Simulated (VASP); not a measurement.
# MgO2 (R-3m) in VASP: notebook

Runs on MgO2. Level: r2SCAN. Tasks: single point.

Program: VASP 6.6.1. These are calculated values, not measurements. Logs are shortened: lines on timing, memory, paths and dates and some standing lists are left out, and cuts for length are marked.

### 1 The crystal as given

It takes space group R-3m (No. 166, trigonal). The conventional cell has a = 3.210 Å, b = 3.210 Å, c = 10.482 Å, α = 90.00°, β = 90.00°, γ = 120.00°. Mg (site symmetry -3m) has 6 O at 2.11 Å as nearest neighbours. O (site symmetry 3m) has 1 O at 1.49 Å as nearest neighbours.

The cell comes from a database or a generator and needn't be the stable form of this composition.

### 2 Single point, r2SCAN

Contents of INCAR:

```
SYSTEM = MgO2
PREC = Accurate
ENCUT = 460
EDIFF = 1E-6
ISMEAR = 0
SIGMA = 0.05
LREAL = .FALSE.
LASPH = .TRUE.
NELM = 100
ALGO = Normal
ISIF = 2
LWAVE = .FALSE.
LCHARG = .FALSE.
METAGGA = R2SCAN
LMIXTAU = .TRUE.
NBANDS = 14
ADDGRID = .TRUE.
```

Contents of KPOINTS:

```
Automatic mesh
0
G
  4 4 4
  0 0 0
```

Contents of POSCAR:

```
MgO2
1.0
    1.6047610160      0.9265092046      3.4939788749
   -1.6047610160      0.9265092046      3.4939788749
    0.0000000000     -1.8530184092      3.4939788749
Mg O
1 2
Direct
    0.0000000000      0.0000000000      0.0000000000
    0.5712140000      0.5712140000      0.5712140000
    0.4287860000      0.4287860000      0.4287860000
```

Potentials or basis: VASP PAW PBE potentials, release 64 (Mg, O).

Started as:

```console
> cat potpaw_PBE.64/Mg/POTCAR potpaw_PBE.64/O/POTCAR > POTCAR
> mpirun -np 1 vasp_std > vasp.out
```

OUTCAR:

```text
SYSTEM = MgO2
   PREC = Accurate
   ENCUT = 460
   EDIFF = 1E-6
   ISMEAR = 0
   LREAL = .FALSE.
   LASPH = .TRUE.
   NELM = 100
   ISIF = 2
   METAGGA = R2SCAN

 Found     13 irreducible k-points:

 Following reciprocal coordinates:
            Coordinates               Weight
  0.000000  0.000000  0.000000      1.000000
  0.250000 -0.000000  0.000000      6.000000
  0.500000 -0.000000  0.000000      3.000000
  0.250000  0.250000  0.000000      6.000000
  0.500000  0.250000  0.000000     12.000000
 -0.250000  0.250000  0.000000      6.000000
   k-points           NKPTS =     13   k-points in BZ     NKDIM =     13   number of bands    NBANDS=     14
   number of dos      NEDOS =    301   number of ions     NIONS =      3
   total plane-waves  NPLWV =  21952
   dimension x,y,z NGX =    28 NGY =   28 NGZ =   28
   dimension x,y,z NGXF=    56 NGYF=   56 NGZF=   56
   ions per type =               1   2
   NGX,Y,Z   is equivalent  to a cutoff of  11.77, 11.77, 11.77 a.u.
   NGXF,Y,Z  is equivalent  to a cutoff of  23.54, 23.54, 23.54 a.u.
 SYSTEM =  MgO2
   PREC   = accura    normal or accurate (medium, high low for compatibility)
   ISTART =      0    job   : 0-new  1-cont  2-samecut
   ICHARG =      2    charge: 1-file 2-atom 10-const
   ISPIN  =      1    spin polarized calculation?
   LNONCOLLINEAR =      F non collinear calculations
   LSORBIT =      F    spin-orbit coupling
   LASPH  =      T    aspherical Exc in radial PAW
   ENCUT  =  460.0 eV  33.81 Ry    5.81 a.u.   6.92  6.92  6.92*2*pi/ulx,y,z
   NELM   =    100;   NELMIN=  2; NELMDL= -5     # of ELM steps
   EDIFF  = 0.1E-05   stopping-criterion for ELM
   LREAL  =      F    real-space projection
   EDIFFG = 0.1E-04   stopping-criterion for IOM
   NSW    =      0    number of steps for IOM
   IBRION =     -1    ionic relax: 0-MD 1-quasi-New 2-CG
   NFREE  =      0    steps in history (QN), initial steepest desc. (CG)
   ISIF   =      2    stress and relaxation
   ISYM   =      2    0-nonsym 1-usesym 2-fastsym
   POTIM  = 0.5000    time-step for ionic-motion
   TEBEG  =    0.0;   TEEND  =   0.0 temperature during run
   PSTRESS=    0.0 pullay stress
   NELECT =      14.0000    total number of electrons
   NUPDOWN=      -1.0000    fix difference up-down
   EMIN   =  10.00;   EMAX   =-10.00  energy-range for DOS
   EFERMI =   0.00;   METHOD = LEGACY
   ISMEAR =     0;   SIGMA  =   0.05  broadening in eV -4-tet -1-fermi 0-gaus
   EFERMI_NEDOS =   21; number of points for ismear=-14 and -15
   IALGO  =     38    algorithm
   IMIX   =      4    mixing-type and parameters
     AMIX     =   0.40;   BMIX     =  1.00
     AMIX_MAG =   1.60;   BMIX_MAG =  1.00
  volume/ion in A,a.u.               =      10.39        70.11
  Fermi-wavevector in a.u.,A,eV,Ry     =   1.253739  2.369222 21.386457  1.571860
  Thomas-Fermi vector in A             =   2.387577
   LORBIT       =      0    0 simple, 1 ext, 2 COOP (PROOUT), +10 PAW based schemes
   METAGGA = R2SCAN    functional components
   LHFCALC =     F    Hartree Fock is set to
   AEXX    =    0.0000 exact exchange contribution
   IVDW    =     0    specifies the selected vdW correction
   LEPSILON=     F    determine dielectric tensor
   LRPA    =     F    only Hartree local field effects (RPA)
 non-spin polarized calculation
 Gauss-broadening in eV      SIGMA  =   0.05
  energy-cutoff  :      460.00
  volume of cell :       31.17
 maximum number of plane-waves:       715
   NGX = 13   NGY = 13   NGZ = 13

 number of electron      14.0000000 magnetization

 Free energy of the ion-electron system (eV)
  ---------------------------------------------------
  ext. energy  EPLUGINS =         0.00000000
  ---------------------------------------------------
  free energy    TOTEN  =       -21.55202777 eV

  energy without entropy =      -21.55202777  energy(sigma->0) =      -21.55202777

 E-fermi :   2.5306     XC(G=0): -10.7478

 val. band max:        2.2258831728   @ k =   0.5000   0.5000   0.5000
 cond. band min:       5.1443344027   @ k =   0.5000   0.5000   0.5000
 fundamental gap:      2.9184512300
 Fermi energy:         2.5305859502

 k-point     1 :       0.0000    0.0000    0.0000
  band No.  band energies     occupation
      1     -20.0376      2.00000
      2     -13.2029      2.00000
      3      -5.3122      2.00000
      4      -1.1910      2.00000
      5      -1.1910      2.00000
      6       1.4038      2.00000
      7       1.4038      2.00000
      8       7.5182      0.00000
      9       7.8093      0.00000
     10      15.3517      0.00000
     11      17.4290      0.00000
     12      18.0416      0.00000
     13      18.0416      0.00000
     14      19.9600      0.00000

 k-point     2 :       0.2500   -0.0000    0.0000
  band No.  band energies     occupation
      1     -19.7993      2.00000
      2     -13.3451      2.00000
      3      -4.9355      2.00000
      4      -2.5071      2.00000
      5      -1.3623      2.00000
      6       1.1513      2.00000
      7       1.1764      2.00000
      8       7.5115      0.00000
      9       9.6180      0.00000
     10      14.8941      0.00000
     11      15.6766      0.00000
     12      17.8498      0.00000
     13      18.3912      0.00000
     14      19.7162      0.00000

 k-point     3 :       0.5000   -0.0000    0.0000
  band No.  band energies     occupation
      1     -19.5449      2.00000
      2     -13.4937      2.00000
      3      -4.3284      2.00000
      4      -3.8690      2.00000
      5      -1.5241      2.00000
      6       0.9567      2.00000
      7       1.1084      2.00000
      8       7.1014      0.00000
      9      11.6503      0.00000
     10      13.4112      0.00000
     11      15.8149      0.00000
     12      17.4452      0.00000
     13      18.0678      0.00000
     14      20.7315      0.00000

 k-point     4 :       0.2500    0.2500    0.0000
  band No.  band energies     occupation
      1     -19.7333      2.00000
      2     -13.5895      2.00000
      3      -4.5512      2.00000
      4      -2.2065      2.00000
      5      -1.7589      2.00000
      6       0.6956      2.00000
      7       1.7960      2.00000
      8       7.0011      0.00000
      9       9.9290      0.00000
     10      14.3389      0.00000
     11      14.9913      0.00000
     12      17.9664      0.00000
     13      18.7355      0.00000
     14      20.1366      0.00000

 k-point     5 :       0.5000    0.2500    0.0000
  band No.  band energies     occupation
      1     -19.4877      2.00000
      2     -13.6961      2.00000
      3      -4.0290      2.00000
      4      -3.2846      2.00000
      5      -2.1742      2.00000
      6       0.4922      2.00000
      7       1.5086      2.00000
      8       6.8176      0.00000
      9      12.3351      0.00000
     10      13.2858      0.00000
     11      15.5177      0.00000
     12      17.4162      0.00000
     13      18.3377      0.00000
     14      20.6453      0.00000

 k-point     6 :      -0.2500    0.2500    0.0000
  band No.  band energies     occupation
      1     -19.5598      2.00000
      2     -13.4494      2.00000
      3      -4.6822      2.00000
      4      -2.8850      2.00000
      5      -2.1461      2.00000
      6       0.8166      2.00000
      7       0.8799      2.00000
      8       7.2953      0.00000
      9      11.9259      0.00000
     10      13.8546      0.00000
     11      16.2979      0.00000
     12      17.5091      0.00000
     13      18.0662      0.00000
     14      20.2888      0.00000

 [... further k-points ...]

------------------------ aborting loop because EDIFF is reached ----------------------------------------

  FORCE on cell =-STRESS in cart. coord.  units (eV):
  Direction    XX          YY          ZZ          XY          YZ          ZX
  --------------------------------------------------------------------------------------
  -------------------------------------------------------------------------------------
  Total       -1.3543646     -1.3543646     -1.2132390      0.0000000      0.0000000     -0.0000000
  in kB      -69.6168803    -69.6168803    -62.3627567      0.0000000      0.0000000     -0.0000000
  external PRESSURE =     -67.1988391 kB  Pullay stress =       0.0000000 kB

 VOLUME and BASIS-vectors are now :
 -----------------------------------------------------------------------------
  energy-cutoff  :      460.00
  volume of cell :       31.17
      direct lattice vectors                 reciprocal lattice vectors
     1.604761016  0.926509205  3.493978875     0.311572873  0.179886682  0.095402218
    -1.604761016  0.926509205  3.493978875    -0.311572873  0.179886682  0.095402218
     0.000000000 -1.853018409  3.493978875     0.000000000 -0.359773364  0.095402218

 POSITION                                       TOTAL-FORCE (eV/Angst)
 -----------------------------------------------------------------------------------
      0.00000      0.00000      0.00000         0.000000      0.000000     -0.000000
      0.00000      0.00000      5.98743         0.000000     -0.000000      0.042263
      0.00000      0.00000      4.49451         0.000000      0.000000     -0.042263
 -----------------------------------------------------------------------------------
    total drift:                               -0.000000      0.000000      0.000000

  FREE ENERGIE OF THE ION-ELECTRON SYSTEM (eV)
  ---------------------------------------------------
  free  energy   TOTEN  =       -21.5520277666 eV

  energy  without entropy=      -21.5520277666  energy(sigma->0) =      -21.55202777
```

Wall time 24 s (1 thread of Intel Xeon 6975P-C (Granite Rapids), shared host); peak memory 0.25 GiB.

The run converged, but some of its settings lie outside the range that counts as converged, so its numbers aren't taken as properties of the crystal.

What came out:

```
Free energy            : -21.5520 eV
Pressure               : -6.7 GPa
Largest force          : 0.042 eV/Å
Band gap on the k mesh : 2.92 eV, direct
```

Caveat: the k mesh is coarse (spacing up to 0.58 Å⁻¹), so the values aren't converged; the cutoff is under 1.25 times the usual one of these potentials, so pressure, stress and relaxed cells hold a basis-set (Pulay) error; the PAW data sets were made with another functional, which shifts forces and pressure a little.

### 3 Single point, r2SCAN

INCAR is that of step 2.

KPOINTS is that of step 2.

Contents of POSCAR:

```
MgO2
1.0
    1.6047610160      0.9265092046      3.4939788749
   -1.6047610160      0.9265092046      3.4939788749
    0.0000000000     -1.8530184092      3.4939788749
Mg O
1 2
Direct
   -0.0073000000      0.0008120000      0.0133860000
    0.5677670000      0.5546040000      0.5878110000
    0.4081100000      0.4159990000      0.4336070000
```

Potentials or basis: VASP PAW PBE potentials, release 64 (Mg, O).

Started as:

```console
> cat potpaw_PBE.64/Mg/POTCAR potpaw_PBE.64/O/POTCAR > POTCAR
> mpirun -np 1 vasp_std > vasp.out
```

OUTCAR:

```text
SYSTEM = MgO2
   PREC = Accurate
   ENCUT = 460
   EDIFF = 1E-6
   ISMEAR = 0
   LREAL = .FALSE.
   LASPH = .TRUE.
   NELM = 100
   ISIF = 2
   METAGGA = R2SCAN

 Found     36 irreducible k-points:

 Following reciprocal coordinates:
            Coordinates               Weight
  0.000000  0.000000  0.000000      1.000000
  0.250000 -0.000000  0.000000      2.000000
 -0.000000  0.250000  0.000000      2.000000
  0.000000  0.000000  0.250000      2.000000
  0.500000 -0.000000  0.000000      1.000000
 -0.000000  0.500000  0.000000      1.000000
   k-points           NKPTS =     36   k-points in BZ     NKDIM =     36   number of bands    NBANDS=     14
   number of dos      NEDOS =    301   number of ions     NIONS =      3
   total plane-waves  NPLWV =  21952
   dimension x,y,z NGX =    28 NGY =   28 NGZ =   28
   dimension x,y,z NGXF=    56 NGYF=   56 NGZF=   56
   ions per type =               1   2
   NGX,Y,Z   is equivalent  to a cutoff of  11.77, 11.77, 11.77 a.u.
   NGXF,Y,Z  is equivalent  to a cutoff of  23.54, 23.54, 23.54 a.u.
 SYSTEM =  MgO2
   PREC   = accura    normal or accurate (medium, high low for compatibility)
   ISTART =      0    job   : 0-new  1-cont  2-samecut
   ICHARG =      2    charge: 1-file 2-atom 10-const
   ISPIN  =      1    spin polarized calculation?
   LNONCOLLINEAR =      F non collinear calculations
   LSORBIT =      F    spin-orbit coupling
   LASPH  =      T    aspherical Exc in radial PAW
   ENCUT  =  460.0 eV  33.81 Ry    5.81 a.u.   6.92  6.92  6.92*2*pi/ulx,y,z
   NELM   =    100;   NELMIN=  2; NELMDL= -5     # of ELM steps
   EDIFF  = 0.1E-05   stopping-criterion for ELM
   LREAL  =      F    real-space projection
   EDIFFG = 0.1E-04   stopping-criterion for IOM
   NSW    =      0    number of steps for IOM
   IBRION =     -1    ionic relax: 0-MD 1-quasi-New 2-CG
   NFREE  =      0    steps in history (QN), initial steepest desc. (CG)
   ISIF   =      2    stress and relaxation
   ISYM   =      2    0-nonsym 1-usesym 2-fastsym
   POTIM  = 0.5000    time-step for ionic-motion
   TEBEG  =    0.0;   TEEND  =   0.0 temperature during run
   PSTRESS=    0.0 pullay stress
   NELECT =      14.0000    total number of electrons
   NUPDOWN=      -1.0000    fix difference up-down
   EMIN   =  10.00;   EMAX   =-10.00  energy-range for DOS
   EFERMI =   0.00;   METHOD = LEGACY
   ISMEAR =     0;   SIGMA  =   0.05  broadening in eV -4-tet -1-fermi 0-gaus
   EFERMI_NEDOS =   21; number of points for ismear=-14 and -15
   IALGO  =     38    algorithm
[... 24 lines left out ...]
  ext. energy  EPLUGINS =         0.00000000
  ---------------------------------------------------
  free energy    TOTEN  =       -21.44468781 eV

  energy without entropy =      -21.44468781  energy(sigma->0) =      -21.44468781

 E-fermi :   2.1830     XC(G=0): -10.7688

 val. band max:        1.8921626063   @ k =   0.5000   0.5000   0.5000
 cond. band min:       4.1070549110   @ k =   0.5000   0.5000   0.5000
 fundamental gap:      2.2148923047
 Fermi energy:         2.1829657439

 k-point     1 :       0.0000    0.0000    0.0000
  band No.  band energies     occupation
      1     -19.4657      2.00000
      2     -13.6526      2.00000
      3      -4.9848      2.00000
      4      -0.9543      2.00000
      5      -0.9108      2.00000
      6       0.9386      2.00000
      7       0.9574      2.00000
      8       6.4340      0.00000
      9       7.5338      0.00000
     10      15.2122      0.00000
     11      18.0115      0.00000
     12      18.1912      0.00000
     13      18.2347      0.00000
     14      19.8981      0.00000
[... 71 lines left out ...]
      1     -18.8930      2.00000
      2     -13.9557      2.00000
      3      -4.1682      2.00000
      4      -3.7817      2.00000
      5      -1.2313      2.00000
      6       0.5030      2.00000
      7       0.8762      2.00000
      8       5.9303      0.00000
      9      11.7403      0.00000
     10      13.5391      0.00000
     11      15.6088      0.00000
     12      17.9352      0.00000
     13      18.0247      0.00000
     14      21.0225      0.00000

 [... further k-points ...]

------------------------ aborting loop because EDIFF is reached ----------------------------------------

  FORCE on cell =-STRESS in cart. coord.  units (eV):
  Direction    XX          YY          ZZ          XY          YZ          ZX
  --------------------------------------------------------------------------------------
  -------------------------------------------------------------------------------------
  Total       -0.6896603     -0.7075481     -3.1086499     -0.1095197      0.0008752      0.0378466
  in kB      -35.4498338    -36.3692987   -159.7904328     -5.6295154      0.0449848      1.9453862
  external PRESSURE =     -77.2031884 kB  Pullay stress =       0.0000000 kB

 VOLUME and BASIS-vectors are now :
 -----------------------------------------------------------------------------
  energy-cutoff  :      460.00
  volume of cell :       31.17
      direct lattice vectors                 reciprocal lattice vectors
     1.604761016  0.926509205  3.493978875     0.311572873  0.179886682  0.095402218
    -1.604761016  0.926509205  3.493978875    -0.311572873  0.179886682  0.095402218
     0.000000000 -1.853018409  3.493978875     0.000000000 -0.359773364  0.095402218

 POSITION                                       TOTAL-FORCE (eV/Angst)
 -----------------------------------------------------------------------------------
      1.59174      0.89569      3.51808         0.124803     -0.119533     -0.510951
      0.02112     -0.04934      5.97534        -0.178677      0.084026     -1.531041
     -0.01266     -0.03994      4.39443         0.053874      0.035506      2.041992
 -----------------------------------------------------------------------------------
    total drift:                               -0.001848      0.003672      0.003581

  FREE ENERGIE OF THE ION-ELECTRON SYSTEM (eV)
  ---------------------------------------------------
  free  energy   TOTEN  =       -21.4446878104 eV

  energy  without entropy=      -21.4446878104  energy(sigma->0) =      -21.44468781
```

It took 47 s on 1 thread of Intel Xeon 6975P-C (Granite Rapids), shared host; peak memory 0.25 GiB.

These settings aren't checked as converged: the numbers below hold their error.

What came out:

* Free energy: -21.4447 eV
* Pressure: -7.7 GPa
* Largest force: 2.043 eV/Å
* Band gap on the k mesh: 2.21 eV, direct

Caveat: the k mesh is coarse (spacing up to 0.58 Å⁻¹), so the values aren't converged; the cutoff is under 1.25 times the usual one of these potentials, so pressure, stress and relaxed cells hold a basis-set (Pulay) error; the PAW data sets were made with another functional, which shifts forces and pressure a little.

### 4 The reference run

An earlier run on the cell as given: functional PBEsol; potentials or basis VASP PAW PBE potentials, release 64 (Mg, O); cutoff 520 eV; k mesh 10 × 10 × 10; occupations fermi-dirac, width 0.05 eV; no spin polarisation.

- Pressure: -5.0 GPa
- Largest force: 0.122 eV/Å
- Band gap on the k mesh: 2.21 eV, direct
